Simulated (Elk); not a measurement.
A run of Elk 11.2.3 (patched build):

elk.in

```
tasks
  0
  21

xctype
  22

rgkmax
  8.0

gmaxvr
  14.0

lmaxapw
  9

lmaxo
  8

nrmtscf
  1.5

nempty
  8

epspot
  1e-06

epsengy
  1e-05

maxscl
  120

stype
  3

swidth
  0.001837466

tforce
  .true.

plot1d
  10 80
  0.0 0.0 0.0
  0.5 0.0 0.5
  0.5 0.25 0.75
  0.375 0.375 0.75
  0.0 0.0 0.0
  0.5 0.5 0.5
  0.625 0.25 0.625
  0.5 0.25 0.75
  0.5 0.5 0.5
  0.375 0.375 0.75

sppath
  './'

avec
  0.00000000000 4.79045572593 4.79045572593
  4.79045572593 0.00000000000 4.79045572593
  4.79045572593 4.79045572593 0.00000000000

atoms
  2
  'Se.in'
  1
  0.7500000000 0.7500000000 0.7500000000   0.000 0.000 0.000
  'Be.in'
  1
  0.0000000000 0.0000000000 0.0000000000   0.000 0.000 0.000

ngridk
  9 9 9
```

The input Se.in:

```
 'Se'                                       : spsymb
 'selenium'                                 : spname
  -34.0000                                  : spzn
   143935.2749                              : spmass
  0.342997E-06    2.2100    37.1314    500    : rminsp, rmt, rmaxsp, nrmt
  12                                        : nstsp
   1   0   1   2.00000  T                   : nsp, lsp, ksp, occsp, spcore
   2   0   1   2.00000  T
   2   1   1   2.00000  T
   2   1   2   4.00000  T
   3   0   1   2.00000  T
   3   1   1   2.00000  T
   3   1   2   4.00000  T
   3   2   2   4.00000  F
   3   2   3   6.00000  F
   4   0   1   2.00000  F
   4   1   1   2.00000  F
   4   1   2   2.00000  F
   1                                        : apword
    0.1500   0  F                           : apwe0, apwdm, apwve
   0                                        : nlx
   5                                        : nlorb
   0   2                                    : lorbl, lorbord
    0.1500   0  F                           : lorbe0, lorbdm, lorbve
    0.1500   1  F
   1   2                                    : lorbl, lorbord
    0.1500   0  F                           : lorbe0, lorbdm, lorbve
    0.1500   1  F
   2   2                                    : lorbl, lorbord
    0.1500   0  F                           : lorbe0, lorbdm, lorbve
    0.1500   1  F
   2   2                                    : lorbl, lorbord
    0.1500   0  F                           : lorbe0, lorbdm, lorbve
   -1.9444   0  T
   0   2                                    : lorbl, lorbord
    0.1500   0  F                           : lorbe0, lorbdm, lorbve
   -0.6402   0  T
```

File Be.in:

```
 'Be'                                       : spsymb
 'beryllium'                                : spname
  -4.00000                                  : spzn
   16428.20280                              : spmass
  0.100000E-05    1.6600    40.4673    300    : rminsp, rmt, rmaxsp, nrmt
   2                                        : nstsp
   1   0   1   2.00000  T                   : nsp, lsp, ksp, occsp, spcore
   2   0   1   2.00000  F
   1                                        : apword
    0.1500   0  F                           : apwe0, apwdm, apwve
   0                                        : nlx
   2                                        : nlorb
   0   2                                    : lorbl, lorbord
    0.1500   0  F                           : lorbe0, lorbdm, lorbve
    0.1500   1  F
   1   2                                    : lorbl, lorbord
    0.1500   0  F                           : lorbe0, lorbdm, lorbve
    0.1500   1  F
```

Potentials or basis: APW+lo.

The run is started by

```console
$ OMP_NUM_THREADS=2 elk
```

Hardware: 2 threads of Arm Neoverse V1 (shared host).

Estimate the wall time of this run.

Run time: 31 s on 2 threads of Arm Neoverse V1, on a shared host, peak memory 0.09 GiB. Counts: scf iterations 16, k points 55, basis 286.
